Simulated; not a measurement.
## InGaAs2: distorted cells

All numbers below come from DFT PBE, scalar-relativistic, plane waves, PAW.

Cutoff 420 eV; k points 6×6×6 on the computed 4-atom cell (Γ-centred); Gaussian smearing, width 0.02 eV; no spin polarisation.

Reference cell:

```
In Ga As
1.0
     4.22500    0.00000    0.00000
     0.00000    4.22500    0.00000
     0.00000    0.00000    5.96215
In Ga As
1 1 2
Direct
  0.00000 0.00000 0.50000
  0.50000 0.50000 0.00000
  0.50000 0.00000 0.76848
  0.00000 0.50000 0.23152
```

Each variant moves atoms of this cell by the vectors given, if any (Å), and then applies a symmetric strain (tensor components, Cartesian axes). The reference cell isn't relaxed at this level. Energies are per atom at zero smearing, counted from the lowest variant. Pressure is positive in compression.

1. strain (xx yy zz yz xz xy, %) 7.06 7.06 -1.94 0.00 0.00 0.00; moves: As3 (0.000, 0.000, 0.212); As4 (0.000, 0.000, -0.212)
2. strain (xx yy zz yz xz xy, %) -2.86 -2.86 -4.37 0.00 0.00 0.00; moves: As3 (0.000, 0.000, -0.212); As4 (0.000, 0.000, 0.212)
3. strain (xx yy zz yz xz xy, %) -5.95 -5.95 3.05 0.00 0.00 0.00; moves: As3 (0.000, 0.000, -0.042); As4 (0.000, 0.000, 0.042)
4. strain (xx yy zz yz xz xy, %) 5.11 5.11 -0.89 0.00 0.00 0.00; moves: As3 (0.000, 0.000, -0.141); As4 (0.000, 0.000, 0.141)
5. strain (xx yy zz yz xz xy, %) 0.48 0.48 -8.52 0.00 0.00 0.00; moves: As3 (0.000, 0.000, 0.085); As4 (0.000, 0.000, -0.085)
6. strain (xx yy zz yz xz xy, %) 6.30 6.30 -2.70 0.00 0.00 0.00; moves: As3 (0.000, 0.000, -0.212); As4 (0.000, 0.000, 0.212)
7. strain (xx yy zz yz xz xy, %) -0.09 -2.70 0.69 0.00 0.00 -0.81; moves: In1 (0.000, 0.000, -0.093); Ga2 (0.000, 0.000, 0.030); As3 (0.000, 0.000, 0.069); As4 (0.000, 0.000, -0.006)
8. strain (xx yy zz yz xz xy, %) 2.38 2.38 -6.62 0.00 0.00 0.00; moves: As3 (0.000, 0.000, -0.212); As4 (0.000, 0.000, 0.212)

```json
{"result": "A", "ΔE (meV/atom)": "47.5", "P (GPa)": "-3.24", "largest force (eV/Å)": "1.11", "gap on mesh (eV)": "0.24"}
{"result": "B", "ΔE (meV/atom)": "98.2", "P (GPa)": "2.86", "largest force (eV/Å)": "2.13", "gap on mesh (eV)": "0.27"}
{"result": "C", "ΔE (meV/atom)": "103.5", "P (GPa)": "-2.83", "largest force (eV/Å)": "1.58", "gap on mesh (eV)": "0.21"}
{"result": "D", "ΔE (meV/atom)": "117.0", "P (GPa)": "-4.45", "largest force (eV/Å)": "1.40", "gap on mesh (eV)": "0"}
{"result": "E", "ΔE (meV/atom)": "24.5", "P (GPa)": "4.69", "largest force (eV/Å)": "0.68", "gap on mesh (eV)": "0.08"}
{"result": "F", "ΔE (meV/atom)": "33.2", "P (GPa)": "6.17", "largest force (eV/Å)": "0.73", "gap on mesh (eV)": "0"}
{"result": "G", "ΔE (meV/atom)": "174.3", "P (GPa)": "9.50", "largest force (eV/Å)": "2.89", "gap on mesh (eV)": "0.27"}
{"result": "H", "ΔE (meV/atom)": "0.0", "P (GPa)": "1.57", "largest force (eV/Å)": "1.42", "gap on mesh (eV)": "0.08"}
```

Problem. Which variant gave which result?

Solution. A is 4, B is 8, C is 6, D is 1, E is 5, F is 3, G is 2, H is 7.

The smearing is narrow for a metal on this mesh.

Time and hardware: 8 timed runs behind this (PBE single point; inputs of 4 atoms) took 14 to 31 s of wall time each (median 17 s), on one thread (processor not recorded). The program was a development build.
